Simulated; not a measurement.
# SiO2: gradients and densities at the nuclei

Wanted: quadrupolar parameters for every site of SiO2, with a sense of how robust they are. The cell is a computed entry of the Materials Project. Planned: a single point, then r2SCAN.

Method: DFT, PBE, plane-wave PAW, default files, scalar-relativistic, as far as a step names no other.

1 further run of the same task is left out (it didn't finish).

### Step 1. Starting point

Symmetry: Fmm2, No. 42, orthorhombic system. The conventional cell has a = 9.247 Å, b = 19.188 Å, c = 14.961 Å, α = 90.00°, β = 90.00°, γ = 90.00°. Si (site symmetry 1) is surrounded by 4 O at 1.60 to 1.62 Å. Si (site symmetry 1) is surrounded by 4 O at 1.60 to 1.61 Å. Around O (site symmetry 2) lie 2 Si at 1.62 Å. O (site symmetry 1) has 2 Si at 1.61 to 1.62 Å as nearest neighbours. O (site symmetry 1) has 2 Si at 1.60 to 1.61 Å as nearest neighbours. Around O (site symmetry 2) lie 2 Si at 1.61 Å. Only part of the 12 independent sites is listed.

Structure file:

```
CELL_PARAMETERS angstrom
0.00000 9.59422 7.48065
4.62356 0.00000 7.48065
4.62356 9.59422 0.00000
ATOMIC_POSITIONS crystal
Si 0.86988 0.85827 0.48750
Si 0.85827 0.86988 0.78435
Si 0.51250 0.21565 0.13012
Si 0.21565 0.51250 0.14173
Si 0.01031 0.30915 0.35130
Si 0.30915 0.01031 0.32923
Si 0.64870 0.67077 0.98969
Si 0.67077 0.64870 0.69085
Si 0.41387 0.58636 0.75030
Si 0.58636 0.41387 0.24947
Si 0.24970 0.75053 0.58613
Si 0.75053 0.24970 0.41364
O 0.39626 0.39626 0.10374
O 0.89626 0.89626 0.60374
O 0.14046 0.38188 0.18547
O 0.38188 0.14046 0.29218
O 0.81453 0.70782 0.85954
O 0.70782 0.81453 0.61812
O 0.50419 0.68807 0.72734
O 0.68807 0.50419 0.08041
O 0.27266 0.91959 0.49581
O 0.91959 0.27266 0.31193
O 0.80944 0.03898 0.42089
O 0.03898 0.80944 0.73069
O 0.57911 0.26931 0.19056
O 0.26931 0.57911 0.96102
O 0.62462 0.62462 0.87538
O 0.12462 0.12462 0.37538
O 0.85350 0.45962 0.54038
O 0.45962 0.85350 0.14650
O 0.30636 0.70405 0.69364
O 0.70405 0.30636 0.29595
O 0.05996 0.68777 0.31223
O 0.68777 0.05996 0.94004
O 0.57305 0.37977 0.62023
O 0.37977 0.57305 0.42695
```

### Step 2. First run, atoms as given

The input, input.yaml:

```yaml
crystal:
  lattice:
    - [0.0, 9.59421703, 7.48064519]
    - [4.62356133, 0.0, 7.48064519]
    - [4.62356133, 9.59421703, 0.0]
  atoms:
    - { symbol: Si, position: [0.86987884, 0.85827206, 0.48750052] }
    - { symbol: Si, position: [0.85827206, 0.86987884, 0.78434858] }
    - { symbol: Si, position: [0.51249948, 0.21565142, 0.13012116] }
    - { symbol: Si, position: [0.21565142, 0.51249948, 0.14172794] }
    - { symbol: Si, position: [0.01030939, 0.30915445, 0.35130448] }
    - { symbol: Si, position: [0.30915445, 0.01030939, 0.32923168] }
    - { symbol: Si, position: [0.64869552, 0.67076832, 0.98969061] }
    - { symbol: Si, position: [0.67076832, 0.64869552, 0.69084555] }
    - { symbol: Si, position: [0.41387207, 0.58636247, 0.75029774] }
    - { symbol: Si, position: [0.58636247, 0.41387207, 0.24946772] }
    - { symbol: Si, position: [0.24970226, 0.75053228, 0.58612793] }
    - { symbol: Si, position: [0.75053228, 0.24970226, 0.41363753] }
    - { symbol: O, position: [0.39625612, 0.39625612, 0.10374388] }
    - { symbol: O, position: [0.89625612, 0.89625612, 0.60374388] }
    - { symbol: O, position: [0.14046492, 0.38188068, 0.18547257] }
    - { symbol: O, position: [0.38188068, 0.14046492, 0.29218183] }
    - { symbol: O, position: [0.81452743, 0.70781817, 0.85953508] }
    - { symbol: O, position: [0.70781817, 0.81452743, 0.61811932] }
    - { symbol: O, position: [0.50418742, 0.6880661, 0.72733551] }
    - { symbol: O, position: [0.6880661, 0.50418742, 0.08041097] }
    - { symbol: O, position: [0.27266449, 0.91958903, 0.49581258] }
    - { symbol: O, position: [0.91958903, 0.27266449, 0.3119339] }
    - { symbol: O, position: [0.80944213, 0.03897892, 0.42088911] }
    - { symbol: O, position: [0.03897892, 0.80944213, 0.73068984] }
    - { symbol: O, position: [0.57911089, 0.26931016, 0.19055787] }
    - { symbol: O, position: [0.26931016, 0.57911089, 0.96102108] }
    - { symbol: O, position: [0.62461854, 0.62461854, 0.87538146] }
    - { symbol: O, position: [0.12461854, 0.12461854, 0.37538146] }
    - { symbol: O, position: [0.85350096, 0.45962412, 0.54037588] }
    - { symbol: O, position: [0.45962412, 0.85350096, 0.14649904] }
    - { symbol: O, position: [0.30635981, 0.70405391, 0.69364019] }
    - { symbol: O, position: [0.70405391, 0.30635981, 0.29594609] }
    - { symbol: O, position: [0.0599589, 0.68777027, 0.31222973] }
    - { symbol: O, position: [0.68777027, 0.0599589, 0.9400411] }
    - { symbol: O, position: [0.57305324, 0.37977258, 0.62022742] }
    - { symbol: O, position: [0.37977258, 0.57305324, 0.42694676] }
kpoints:
  mp_grid: { grid: [3, 3, 3] }
scf:
  occupations: { method: fermi_dirac, width: 0.02 }
hamiltonian:
  xc: pbe
  pseudopotentials: { kind: paw }
output:
  forces: true
  stress: true
  populations: true
  efg: { quadrupole_moments_barn: { O: -0.02558 }, contact_densities: true }
  write_density: true
  write_potential: true
  elf: true
  volumetric_format: npy
```

Started as:

```console
$ dft run input.yaml --threads 1 --pin off --max-ram 2560MiB --backend cpu --events-out ev --progress --plain --runs-dir out
```

Standard output:

```text
Warning: RAYON_NUM_THREADS=1 ignored (pool sized by the plan → 1); use --threads N
Engine: dft, x86_64-unknown-linux-gnu
Pseudopotentials: kind: paw
Pseudopotential: Si, paw, valence charge 4, recommended cutoff 420 eV (normal), Si.paw
Pseudopotential: O, paw, valence charge 6, recommended cutoff 420 eV (normal), O.paw
Functional definition: PBE
  parameter kappa = 0.804
  parameter beta = 0.06672455060314922
  exchange = pbe_x(kappa = kappa, mu = beta*pi^2/3)
  correlation = pbe_c(beta = beta)
Crystal: 36 atoms, lattice volume = 663.675 Å³
Basis set: ecut = 420 eV, 13003 PW (Γ), exchange–correlation on 180×120×144 points (8 copies of the dense FFT grid, shifted against one another)
Bands: 132, of which v1, the nominal top of the filled ones, is band 96 counted from 1 (95 counted from 0)
Symmetry: 4 space group operations
Space group: Fmm2 (ITA 42), of the structure as read, at distance tolerance 8.7e-5 Å
k-points: 8 of 27 (time reversal used)
Non-local potential: Si, projectors of the file, l = 0: 2, l = 1: 2, l = 2: 2
Non-local potential: O, projectors of the file, l = 0: 2, l = 1: 2, l = 2: 1
PAW form: soft (Blöchl's): semilocal exchange-correlation on the pseudo side does not see the compensation charge
PAW one-centre angular grid: Si, 110 points (default); XC on 64 Gauss nodes
PAW one-centre angular grid: O, 110 points (default); XC on 64 Gauss nodes
Initial density: superposition of atomic densities (neutral atoms: chi_scale 0, normalization atom), corrected by the library's trained network
Initial wavefunctions: pseudopotential atomic-orbital guess
Functional: x = pbe(κ = 0.804, μ = 0.2195149727645171), c = pbe(β = 0.06672455060314922)
SCF iter   1: F=—  HF=-21288.571863 eV  |F-HF|=—  |Δ(HF+E_count)|=         —  Δρ=1.60e-3  dr2=1.50e-2  ethr=1.77e-3  ⟨swp⟩=7.0  Hψ=5315  notcnv=0  defer=149
preconditioner: auto → Resta (q_TF=auto, 2.219 Å⁻¹)  ε∞=2.5  [insulator: Δε(μ)=5.677 eV  Ē_g=16.446 eV  σ=0.020 eV  W_gap=1.00  n_scr=120 (ndim 8)  ℏωp=20.0 eV  f_vac=0.373  D(μ)=0.00/eV (n_scr^D=0)  ε∞_Penn≈2.5  vacuum switching on, ρ_ref=2.0e-2 e/Å³]
SCF iter   2: F=—  HF=-21288.578631 eV  |F-HF|=—  |Δ(HF+E_count)|=   6.77e-3  Δρ=7.04e-4  dr2=2.15e-3  ethr=7.83e-6  ⟨swp⟩=3.0  Hψ=1862  notcnv=0  defer=239
SCF iter   3: F=—  HF=-21288.581059 eV  |F-HF|=—  |Δ(HF+E_count)|=   2.43e-3  Δρ=2.78e-4  dr2=4.64e-4  ethr=1.12e-6  ⟨swp⟩=3.1  Hψ=1457  notcnv=0  defer=239
[... 1 line left out ...]
SCF iter   5: F=—  HF=-21288.581325 eV  |F-HF|=—  |Δ(HF+E_count)|=   1.16e-5  Δρ=3.01e-5  dr2=3.67e-6  ethr=1.57e-8  ⟨swp⟩=2.0  Hψ=1641  notcnv=0  defer=239
SCF iter   6: F=—  HF=-21288.581325 eV  |F-HF|=—  |Δ(HF+E_count)|=   4.61e-7  Δρ=6.35e-6  dr2=1.63e-7  ethr=1.91e-9  ⟨swp⟩=2.0  Hψ=1535  notcnv=0  defer=239
SCF iter   7: F=-21288.581325 eV  HF=-21288.581325 eV  |F-HF|=1.52e-8  |Δ(HF+E_count)|=   1.34e-7  Δρ=2.31e-6  dr2=2.53e-8  ethr=5.21e-11  ⟨swp⟩=21.2  Hψ=9932  notcnv=0
SCF 1 converged in 7 iterations: F = -21288.581325 eV  dr2 = 2.53e-8
[... 72 lines left out ...]
            electrostatic potential = -1351.442128 V   contact ρ = 12800.933401 e/Å³
  atom  11  Si V_zz =    +0.892841   η = 0.6392   by run symmetry: allowed
            electrostatic potential = -1351.442128 V   contact ρ = 12800.933401 e/Å³
  atom  12  Si V_zz =    +0.892841   η = 0.6392   by run symmetry: allowed
            electrostatic potential = -1351.442128 V   contact ρ = 12800.933401 e/Å³
  atom  13  O  V_zz =    +9.467297   η = 0.1337   by run symmetry: allowed   C_q = -5.8557 MHz
            electrostatic potential = -615.846167 V   contact ρ = 2153.516900 e/Å³
  atom  14  O  V_zz =    +9.467297   η = 0.1337   by run symmetry: allowed   C_q = -5.8557 MHz
            electrostatic potential = -615.846167 V   contact ρ = 2153.516900 e/Å³
  atom  15  O  V_zz =    +9.128694   η = 0.1698   by run symmetry: allowed   C_q = -5.6463 MHz
            electrostatic potential = -615.832804 V   contact ρ = 2153.689560 e/Å³
  atom  16  O  V_zz =    +9.128694   η = 0.1698   by run symmetry: allowed   C_q = -5.6463 MHz
            electrostatic potential = -615.832804 V   contact ρ = 2153.689560 e/Å³
  atom  17  O  V_zz =    +9.128694   η = 0.1698   by run symmetry: allowed   C_q = -5.6463 MHz
            electrostatic potential = -615.832804 V   contact ρ = 2153.689560 e/Å³
  atom  18  O  V_zz =    +9.128694   η = 0.1698   by run symmetry: allowed   C_q = -5.6463 MHz
            electrostatic potential = -615.832804 V   contact ρ = 2153.689560 e/Å³
  atom  19  O  V_zz =    +9.152257   η = 0.2039   by run symmetry: allowed   C_q = -5.6609 MHz
            electrostatic potential = -615.839456 V   contact ρ = 2153.625828 e/Å³
  atom  20  O  V_zz =    +9.152257   η = 0.2039   by run symmetry: allowed   C_q = -5.6609 MHz
            electrostatic potential = -615.839456 V   contact ρ = 2153.625828 e/Å³
  atom  21  O  V_zz =    +9.152257   η = 0.2039   by run symmetry: allowed   C_q = -5.6609 MHz
            electrostatic potential = -615.839456 V   contact ρ = 2153.625828 e/Å³
  atom  22  O  V_zz =    +9.152257   η = 0.2039   by run symmetry: allowed   C_q = -5.6609 MHz
            electrostatic potential = -615.839456 V   contact ρ = 2153.625828 e/Å³
  atom  23  O  V_zz =    +9.814374   η = 0.1048   by run symmetry: allowed   C_q = -6.0704 MHz
            electrostatic potential = -615.825546 V   contact ρ = 2153.072902 e/Å³
  atom  24  O  V_zz =    +9.814374   η = 0.1048   by run symmetry: allowed   C_q = -6.0704 MHz
            electrostatic potential = -615.825546 V   contact ρ = 2153.072902 e/Å³
  atom  25  O  V_zz =    +9.814374   η = 0.1048   by run symmetry: allowed   C_q = -6.0704 MHz
            electrostatic potential = -615.825546 V   contact ρ = 2153.072902 e/Å³
  atom  26  O  V_zz =    +9.814374   η = 0.1048   by run symmetry: allowed   C_q = -6.0704 MHz
            electrostatic potential = -615.825546 V   contact ρ = 2153.072902 e/Å³
  atom  27  O  V_zz =    +9.006733   η = 0.2468   by run symmetry: allowed   C_q = -5.5709 MHz
            electrostatic potential = -615.932443 V   contact ρ = 2153.643521 e/Å³
  atom  28  O  V_zz =    +9.006733   η = 0.2468   by run symmetry: allowed   C_q = -5.5709 MHz
            electrostatic potential = -615.932443 V   contact ρ = 2153.643521 e/Å³
  atom  29  O  V_zz =    +9.208844   η = 0.0550   by run symmetry: allowed   C_q = -5.6959 MHz
            electrostatic potential = -615.972502 V   contact ρ = 2153.193179 e/Å³
  atom  30  O  V_zz =    +9.208844   η = 0.0550   by run symmetry: allowed   C_q = -5.6959 MHz
            electrostatic potential = -615.972502 V   contact ρ = 2153.193179 e/Å³
  atom  31  O  V_zz =    +9.924047   η = 0.0575   by run symmetry: allowed   C_q = -6.1382 MHz
            electrostatic potential = -615.813095 V   contact ρ = 2152.872438 e/Å³
  atom  32  O  V_zz =    +9.924047   η = 0.0575   by run symmetry: allowed   C_q = -6.1382 MHz
            electrostatic potential = -615.813095 V   contact ρ = 2152.872438 e/Å³
  atom  33  O  V_zz =   +10.274283   η = 0.0262   by run symmetry: allowed   C_q = -6.3549 MHz
            electrostatic potential = -615.737491 V   contact ρ = 2152.837953 e/Å³
  atom  34  O  V_zz =   +10.274283   η = 0.0262   by run symmetry: allowed   C_q = -6.3549 MHz
            electrostatic potential = -615.737491 V   contact ρ = 2152.837953 e/Å³
  atom  35  O  V_zz =    +9.465381   η = 0.1623   by run symmetry: allowed   C_q = -5.8545 MHz
            electrostatic potential = -615.794897 V   contact ρ = 2153.540972 e/Å³
  atom  36  O  V_zz =    +9.465381   η = 0.1623   by run symmetry: allowed   C_q = -5.8545 MHz
            electrostatic potential = -615.794897 V   contact ρ = 2153.540972 e/Å³
--- Band table (eV; the first three rows and the last of 8) ---
[... 4 lines left out ...]
--- Löwdin populations: 36 sites ---
  site symbol       q [e]
[... 36 lines left out ...]
  spilling = 0.013763 (of n_electrons = 192.000000)
```

Wall time 94 s (1 thread of Intel Xeon Platinum 8488C (Sapphire Rapids), shared host); peak memory 1.3 GiB.

At the end: gap on the mesh 5.69 eV, largest force 0.385 eV/Å, pressure 3.5 GPa.

Like atoms gathered into sites:

| site | atoms | first shell | V_zz (10²¹ V/m²) | η | C_Q (MHz) |
| --- | --- | --- | --- | --- | --- |
| Si1 | 1, 2, 3, 4 | 4 O at 1.60–1.62 Å | 0.76 | 0.67 | – |
| Si5 | 5, 6, 7, 8 | 4 O at 1.60–1.61 Å | 1.00 | 0.76 | – |
| Si9 | 9, 10, 11, 12 | 4 O at 1.60–1.62 Å | 0.89 | 0.64 | – |
| O13 | 13, 14 | 2 Si at 1.62 Å, angle 145° | 9.47 | 0.13 | -5.86 (¹⁷O) |
| O15 | 15, 16, 17, 18 | 2 Si at 1.61–1.62 Å, angle 142° | 9.13 | 0.17 | -5.65 (¹⁷O) |
| O19 | 19, 20, 21, 22 | 2 Si at 1.61–1.62 Å, angle 142° | 9.15 | 0.20 | -5.66 (¹⁷O) |
| O23 | 23, 24, 25, 26 | 2 Si at 1.60–1.61 Å, angle 153° | 9.81 | 0.10 | -6.07 (¹⁷O) |
| O27 | 27, 28 | 2 Si at 1.61 Å, angle 142° | 9.01 | 0.25 | -5.57 (¹⁷O) |
| O29 | 29, 30 | 2 Si at 1.60 Å, angle 157° | 9.21 | 0.06 | -5.70 (¹⁷O) |
| O31 | 31, 32 | 2 Si at 1.60 Å, angle 159° | 9.92 | 0.06 | -6.14 (¹⁷O) |
| O33 | 33, 34 | 2 Si at 1.61 Å, angle 165° | 10.27 | 0.03 | -6.35 (¹⁷O) |
| O35 | 35, 36 | 2 Si at 1.62 Å, angle 148° | 9.47 | 0.16 | -5.85 (¹⁷O) |

V_zz is the principal component of the electric field gradient with the largest magnitude, η = (V_xx − V_yy)/V_zz and C_Q = eQV_zz/h. Nuclear quadrupole moments: year-2017 set (Pyykkö). A dash under C_Q marks elements without a common quadrupolar isotope.

Direction of the V_zz axis (Cartesian unit vector):

```tsv
site	atom	x	y	z
Si1	1	-0.50	0.60	0.63
Si5	5	0.78	0.55	-0.31
Si9	9	0.74	-0.38	0.56
O13	13	-0.48	0.88	0.00
O15	15	0.02	0.00	1.00
O19	19	0.02	0.62	0.79
O23	23	0.48	-0.59	0.64
O27	27	0.44	0.90	0.00
O29	29	1.00	0.00	0.00
O31	31	0.00	1.00	0.00
```

Density in a lattice plane of the grid's cell (edges 12.17 and 10.65 Å, at 0.573 of the third edge), which holds Si and O.

Ten even steps from ' ' (0.00 e/Å³) to '@' (7.08 e/Å³):
```
            **@@::          ....                
              ::--          ..++--              
                              ..++::            
                                ....            
                                                
                                                
                                    ....        
                                      ..        
              ..--..                            
                ++@@--                          
                  ++##..                        
                    ....                        
      ..                                        
        ..                                      
                            ....                
                              ----              
          ....                ..--::            
          --##::                  ..            
```
Columns run along the first of these edges and rows up along the second, over one cell in 24 and 18 even steps from the bottom left corner. Atoms in the plane (fractional): Si at (0.41, 0.75), O at (0.27, 0.96), O at (0.38, 0.43).

ELF in the same plane.

Ten even steps from ' ' (0.00) to '@' (0.84):
```
        --@@%%==@@==    ..%%@@@@++..::....      
          ..##@@@@%%..    --@@@@@@%%..::==++--..
              --%%%%--::::  --@@@@@@**..++####==
::          ::::::  ..--****::--%%@@##::..++%%##
==          ::++**==....**%%##--..::==::    ==**
::            ::**##++..::**##**::----..      ..
            ......==++--::::--++::==%%%%--      
            ==##**....::..    ......**@@##--    
            **@@@@@@--              ..**##==..  
  ::..      --%%@@==@@++              ..----..  
..++**::      ==@@@@##@@==                      
  ==%%##::      ::##@@@@**..                    
  ..**@@**..        ::==--..                  ..
....::**%%--            ..--++==..            ..
  ........::....::      ..++%%@@%%--            
      ::==::....::::      ::%%@@@@%%==          
      --%%@@@@==....        ::@@@@@@**..        
      ::##@@##@@++      ::**==..**@@**..        
```
Columns run along the first of these edges and rows up along the second, over one cell in 24 and 18 even steps from the bottom left corner. Atoms in the plane (fractional): Si at (0.41, 0.75), O at (0.27, 0.96), O at (0.38, 0.43).

Both are smooth fields of the valence electrons: close to the nuclei they are not physical.

Outside the cores ELF peaks at 0.87 beside O, off the lines to its neighbours, 0.6 Å from O; 0.86 in the shell around O, 0.6 Å from O; 0.86 on the O–Si line, 0.7 Å from O.

(Continued in part 2 of 2.)
